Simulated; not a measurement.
The system is YHg.

```xyz
2
Lattice="3.6800 0.0000 0.0000 0.0000 3.6800 0.0000 0.0000 0.0000 3.6800" Properties=species:S:1:pos:R:3 pbc="T T T"
Hg    0.0000    0.0000    0.0000
Y     1.8400    1.8400    1.8400
```

| Quantity | Value |
| --- | --- |
| Program | unnamed code |
| Task | relaxation of cell and atoms |
| Functional | r2SCAN |
| Potentials or basis | built-in PAW |
| Cutoff | 500 eV (not typed: the program's choice for these potentials) |
| k mesh | 7 × 7 × 7 |
| Occupations | fermi-dirac, width 0.05 eV |
| Spin | no spin polarisation |

At the start: volume 24.92 Å³/atom.

**Question.** How do energy, volume and symmetry change on relaxing?

**Answer.** It ends after 4 steps and the volume is 25.41 Å³/atom (+2.0 %); space group Pm-3m (No. 221, to 0.05 Å).

The path:
```
step  energy change (eV)  largest force (eV/Å)  volume (Å³)
   1              0.0000                0.0000        49.84
   2             -0.0013                0.0000        51.55
   3             -0.0040                0.0000        50.82
   4             -0.0044                0.0000        50.82
```

Final structure:
```
Hg Y
1.0
     3.70413    0.00000    0.00000
     0.00000    3.70413    0.00000
     0.00000    0.00000    3.70413
Hg Y
1 1
Direct
  0.00000 0.00000 0.00000
  0.50000 0.50000 0.50000
```

Caveat: the plane-wave basis is chosen anew once the cell has moved, so the energies of steps on either side of that aren't comparable; the PAW data sets come from PBE, with cores solved anew for the run's functional, which leaves a small shift of forces and pressure.

Run time: the r2SCAN cell relaxation behind this (2 atoms in its input) took 8.4 s (wall time) on 2 threads of Arm Neoverse V1, with a peak memory of 0.44 GiB. The command was `dft run input.yaml --threads 2 --pin off --max-ram 5632MiB --backend cpu --events-out ev --progress --plain --runs-dir out`. The host was shared, and the program was a development build.
